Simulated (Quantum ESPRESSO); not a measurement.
# Ti (Im-3m) in Quantum ESPRESSO: settings compared, part 2 of 2

Quantum ESPRESSO 7.5.

## Step 4: Single point, AM05, 16.62 Å³/atom

Input file pw.in:

```
&CONTROL
  calculation = 'scf'
  prefix = 'pwscf'
  outdir = './tmp'
  pseudo_dir = './pseudo'
  tprnfor = .true.
  tstress = .true.
  disk_io = 'nowf'
/
&SYSTEM
  ibrav = 0
  nat = 1
  ntyp = 1
  ecutwfc = 84
  nbnd = 12
  input_dft = 'XC-000I-000I-120L-135L-000I-000I'
  occupations = 'smearing'
  smearing = 'fd'
  degauss = 0.00367493
/
&ELECTRONS
  conv_thr = 2d-10
  electron_maxstep = 120
  mixing_beta = 0.5
/
ATOMIC_SPECIES
Ti    47.8670 Ti.upf
CELL_PARAMETERS angstrom
  -1.6075008044    1.6075008044    1.6075008044
   1.6075008044   -1.6075008044    1.6075008044
   1.6075008044    1.6075008044   -1.6075008044
ATOMIC_POSITIONS crystal
Ti     0.0000000000    0.0000000000    0.0000000000
K_POINTS automatic
11 11 11 0 0 0
```

Potentials or basis: PseudoDojo 0.4.1 SR PBE standard.

Started as:

```sh
OMP_NUM_THREADS=1 pw.x -in pw.in > pw.out
```

pw.out:

```text
This program is part of the open-source Quantum ESPRESSO suite
     for quantum simulation of materials; please cite
         "P. Giannozzi et al., J. Phys.:Condens. Matter 21 395502 (2009);
         "P. Giannozzi et al., J. Phys.:Condens. Matter 29 465901 (2017);
         "P. Giannozzi et al., J. Chem. Phys. 152 154105 (2020);
     in publications or presentations arising from this work. More details at

     IMPORTANT: XC functional enforced from input :
     Exchange-correlation= XC-000I-000I-120L-135L-000I-000I
                           (   0   0 120 135   0   0   0)
     Any further DFT definition will be discarded
     Please, verify this is what you really want

     Message from routine setup:
     using ibrav=0 with symmetry is DISCOURAGED, use correct ibrav instead

     G-vector sticks info
     --------------------
     sticks:   dense  smooth     PW     G-vecs:    dense   smooth      PW
     Sum         709     709    219                11849    11849    2093

     Using Slab Decomposition

     bravais-lattice index     =            0
     lattice parameter (alat)  =       5.2615  a.u.
     unit-cell volume          =     112.1270 (a.u.)^3
     number of atoms/cell      =            1
     number of atomic types    =            1
     number of electrons       =        12.00
     number of Kohn-Sham states=           12
     kinetic-energy cutoff     =      84.0000  Ry
     charge density cutoff     =     336.0000  Ry
     scf convergence threshold =      2.0E-10
[... 101 lines left out ...]
     WARNING: libxc functional with ID  120 depends
      on external parameters: check the user_guide of
      QE if you need to modify them or to check their
      default values.

     WARNING: libxc functional with ID  135 depends
      on external parameters: check the user_guide of
      QE if you need to modify them or to check their
      default values.

     Initial potential from superposition of free atoms

     starting charge      11.9984, renormalised to      12.0000
     Starting wfcs are   10 randomized atomic wfcs +    2 random wfcs

     Self-consistent Calculation

     iteration #  1     ecut=    84.00 Ry     beta= 0.50
     Davidson diagonalization with overlap
     ethr =  1.00E-02,  avg # of iterations =  3.3

     Threshold (ethr) on eigenvalues was too large:
     Diagonalizing with lowered threshold

     Davidson diagonalization with overlap
     ethr =  4.18E-04,  avg # of iterations =  1.3

     total energy              =    -118.43077059 Ry
     estimated scf accuracy    <       0.05266577 Ry
[... 50 lines left out ...]
     iteration #  9     ecut=    84.00 Ry     beta= 0.50
     Davidson diagonalization with overlap
     ethr =  3.76E-12,  avg # of iterations =  1.4

     End of self-consistent calculation

          k = 0.0000 0.0000 0.0000 (  1481 PWs)   bands (ev):

   -42.4943 -18.3354 -18.3354 -18.3354   7.7208  14.8479  14.8479  14.8479
    16.7384  16.7384  31.5123  31.5123
[... 273 lines left out ...]
   -42.2262 -18.8755 -18.8630 -18.8630  11.5956  11.6017  17.7300  17.7300
    17.9473  21.9212  22.9078  22.9078

     the Fermi energy is    13.7792 ev

!    total energy              =    -118.44472669 Ry
     estimated scf accuracy    <          2.6E-11 Ry
     smearing contrib. (-TS)   =      -0.00147171 Ry
     internal energy E=F+TS    =    -118.44325498 Ry

     The total energy is F=E-TS. E is the sum of the following terms:
     one-electron contribution =     -38.46703619 Ry
     hartree contribution      =      23.48041823 Ry
     xc contribution           =     -17.20003491 Ry
     ewald contribution        =     -86.25660211 Ry

     convergence has been achieved in   9 iterations

     Forces acting on atoms (cartesian axes, Ry/au):

     atom    1 type  1   force =     0.00000000    0.00000000    0.00000000

     Total force =     0.000000     Total SCF correction =     0.000000

     Computing stress (Cartesian axis) and pressure

          total   stress  (Ry/bohr**3)                   (kbar)     P=        0.24
   0.00000164   0.00000000   0.00000000            0.24        0.00        0.00
   0.00000000   0.00000164   0.00000000            0.00        0.24        0.00
   0.00000000  -0.00000000   0.00000164            0.00       -0.00        0.24

=------------------------------------------------------------------------------=
   JOB DONE.
=------------------------------------------------------------------------------=
```

What came out:

```yaml
Free_energy: -1611.5226 eV
Pressure: 0.0 GPa
Band_gap_on_the_k_mesh: none (metal or under the smearing width)
```

Caveat: the potentials were made for another functional, which shifts forces and pressure.

## Step 5: Single point, AM05, 16.97 Å³/atom

Edit pw.in of step 4 so:

```diff
@@ -28,5 +28,5 @@
 CELL_PARAMETERS angstrom
-  -1.6075008044    1.6075008044    1.6075008044
-   1.6075008044   -1.6075008044    1.6075008044
-   1.6075008044    1.6075008044   -1.6075008044
+  -1.6188216056    1.6188216056    1.6188216056
+   1.6188216056   -1.6188216056    1.6188216056
+   1.6188216056    1.6188216056   -1.6188216056
 ATOMIC_POSITIONS crystal
```

Started as:

```sh
OMP_NUM_THREADS=1 pw.x -in pw.in > pw.out
```

The run converged. Its results:

```yaml
Free_energy: -1611.5202 eV
Pressure: -2.2 GPa
Band_gap_on_the_k_mesh: none (metal or under the smearing width)
```

Caveat: the potentials were made for another functional, which shifts forces and pressure.

## Step 6: Single point, AM05, 17.32 Å³/atom

Edit pw.in of step 5 so:

```diff
@@ -28,5 +28,5 @@
 CELL_PARAMETERS angstrom
-  -1.6188216056    1.6188216056    1.6188216056
-   1.6188216056   -1.6188216056    1.6188216056
-   1.6188216056    1.6188216056   -1.6188216056
+  -1.6299862453    1.6299862453    1.6299862453
+   1.6299862453   -1.6299862453    1.6299862453
+   1.6299862453    1.6299862453   -1.6299862453
 ATOMIC_POSITIONS crystal
```

Potentials or basis: PseudoDojo 0.4.1 SR PBE standard.

Started as:

```sh
OMP_NUM_THREADS=1 pw.x -in pw.in > pw.out
```

Results (log left out):

* Free energy: -1611.5130 eV
* Pressure: -4.3 GPa
* Band gap on the k mesh: none (metal or under the smearing width)

Caveat: the potentials were made for another functional, which shifts forces and pressure.

## Step 7: Single point, AM05, 17.68 Å³/atom

Edit pw.in of step 6 so:

```diff
@@ -28,5 +28,5 @@
 CELL_PARAMETERS angstrom
-  -1.6299862453    1.6299862453    1.6299862453
-   1.6299862453   -1.6299862453    1.6299862453
-   1.6299862453    1.6299862453   -1.6299862453
+  -1.6410000000    1.6410000000    1.6410000000
+   1.6410000000   -1.6410000000    1.6410000000
+   1.6410000000    1.6410000000   -1.6410000000
 ATOMIC_POSITIONS crystal
```

Started as:

```sh
OMP_NUM_THREADS=1 pw.x -in pw.in > pw.out
```

It converged, with:

```
Free energy            : -1611.5014 eV
Pressure               : -6.2 GPa
Band gap on the k mesh : none (metal or under the smearing width)
```

Caveat: the potentials were made for another functional, which shifts forces and pressure.

## Step 8: Single point, AM05, 18.03 Å³/atom

Edit pw.in of step 7 so:

```diff
@@ -28,5 +28,5 @@
 CELL_PARAMETERS angstrom
-  -1.6410000000    1.6410000000    1.6410000000
-   1.6410000000   -1.6410000000    1.6410000000
-   1.6410000000    1.6410000000   -1.6410000000
+  -1.6518678664    1.6518678664    1.6518678664
+   1.6518678664   -1.6518678664    1.6518678664
+   1.6518678664    1.6518678664   -1.6518678664
 ATOMIC_POSITIONS crystal
```

Started as:

```sh
OMP_NUM_THREADS=1 pw.x -in pw.in > pw.out
```

Results (log left out):

* Free energy: -1611.4859 eV
* Pressure: -7.9 GPa
* Band gap on the k mesh: none (metal or under the smearing width)

Caveat: the potentials were made for another functional, which shifts forces and pressure.

## Step 9: Single point, AM05, 18.38 Å³/atom

Edit pw.in of step 8 so:

```diff
@@ -28,5 +28,5 @@
 CELL_PARAMETERS angstrom
-  -1.6518678664    1.6518678664    1.6518678664
-   1.6518678664   -1.6518678664    1.6518678664
-   1.6518678664    1.6518678664   -1.6518678664
+  -1.6625945817    1.6625945817    1.6625945817
+   1.6625945817   -1.6625945817    1.6625945817
+   1.6625945817    1.6625945817   -1.6625945817
 ATOMIC_POSITIONS crystal
```

Potentials or basis: PseudoDojo 0.4.1 SR PBE standard.

Started as:

```sh
OMP_NUM_THREADS=1 pw.x -in pw.in > pw.out
```

Results (log left out):

```yaml
Free_energy: -1611.4669 eV
Pressure: -9.4 GPa
Band_gap_on_the_k_mesh: none (metal or under the smearing width)
```

Caveat: the potentials were made for another functional, which shifts forces and pressure.

## Step 10: Single point, AM05, 18.74 Å³/atom

Edit pw.in of step 9 so:

```diff
@@ -28,5 +28,5 @@
 CELL_PARAMETERS angstrom
-  -1.6625945817    1.6625945817    1.6625945817
-   1.6625945817   -1.6625945817    1.6625945817
-   1.6625945817    1.6625945817   -1.6625945817
+  -1.6731846416    1.6731846416    1.6731846416
+   1.6731846416   -1.6731846416    1.6731846416
+   1.6731846416    1.6731846416   -1.6731846416
 ATOMIC_POSITIONS crystal
```

Started as:

```sh
OMP_NUM_THREADS=1 pw.x -in pw.in > pw.out
```

Results (log left out):

```yaml
Free_energy: -1611.4445 eV
Pressure: -10.9 GPa
Band_gap_on_the_k_mesh: none (metal or under the smearing width)
```

Caveat: the potentials were made for another functional, which shifts forces and pressure.

## Step 11: Equation of state, AM05

This step only gathers the single runs of the series.

Results:

```yaml
Equilibrium_volume: "16.62 Å³/atom (rough: see the caveat)"
Bulk_modulus: 111 GPa (rough)
```

Energy against volume, from the lowest point:
```csv
volume (Å³/atom),energy (meV/atom)
16.616,0.00
16.969,2.44
17.323,9.63
17.676,21.17
18.030,36.66
18.383,55.75
18.737,78.14
```

Caveat: the potentials were made for another functional, which shifts forces and pressure; the minimum lies near or beyond the end of the volumes run.

## Step 12: The runs side by side

```tsv
task	level	gap on the mesh (eV)	pressure (GPa)
band structure	rev-vdW-DF2	none	-5.1
band structure	AM05	none	-6.2
equation of state	AM05	-	-
```

Alike in all rows: potentials or basis PseudoDojo 0.4.1 SR PBE standard; no spin polarisation; cell as given; k mesh 11 × 11 × 11; cutoff (eV) 1143; smearing fermi-dirac 0.05 eV.

Caveats: the potentials were made for another functional, which shifts forces and pressure; the minimum lies near or beyond the end of the volumes run (some runs).

Total energies depend on the potentials used, so only differences within one code and one set of settings carry meaning.
